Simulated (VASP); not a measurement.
A run of VASP 6.6.1:

INCAR

```
PREC = Accurate
ENCUT = 500
EDIFF = 1E-7
ISMEAR = -1
SIGMA = 0.02
LREAL = F
LASPH = T
NELM = 100
ALGO = Normal
ISIF = 2
LWAVE = F
LCHARG = F
GGA = PS
LEFG = T
```

KPOINTS

```
Automatic mesh
0
Gamma
  5 5 3
```

The input POSCAR:

```
Na3Sb
1.0
    5.3550000000      0.0000000000      0.0000000000
   -2.6775000000      4.6375660373      0.0000000000
    0.0000000000      0.0000000000      9.4960000000
Na Sb
6 2
Direct
    0.0000000000      0.0000000000      0.2500000000
    0.0000000000      0.0000000000      0.7500000000
    0.3333333333      0.6666666667      0.5830000000
    0.6666666667      0.3333333333      0.0830000000
    0.3333333333      0.6666666667      0.9170000000
    0.6666666667      0.3333333333      0.4170000000
    0.3333333333      0.6666666667      0.2500000000
    0.6666666667      0.3333333333      0.7500000000
```

Potentials or basis: VASP PAW PBE potentials, release 64 (Na, Sb).

The run is started by

```sh
$ cat potpaw_PBE.64/Na/POTCAR potpaw_PBE.64/Sb/POTCAR > POTCAR
$ mpirun -np 1 vasp_std > vasp.out
```

Hardware: 1 thread of Intel(R) Xeon(R) Platinum 8175M CPU @ 2.50GHz (Skylake/Cascade Lake), on a shared host.

**Question.** How long does it take, and how much memory?

**Answer.** It took 53 s on 1 thread of Intel(R) Xeon(R) Platinum 8175M CPU @ 2.50GHz (Skylake/Cascade Lake) (shared host), peak memory 0.32 GiB. Counts: scf iterations 14, k points 10.
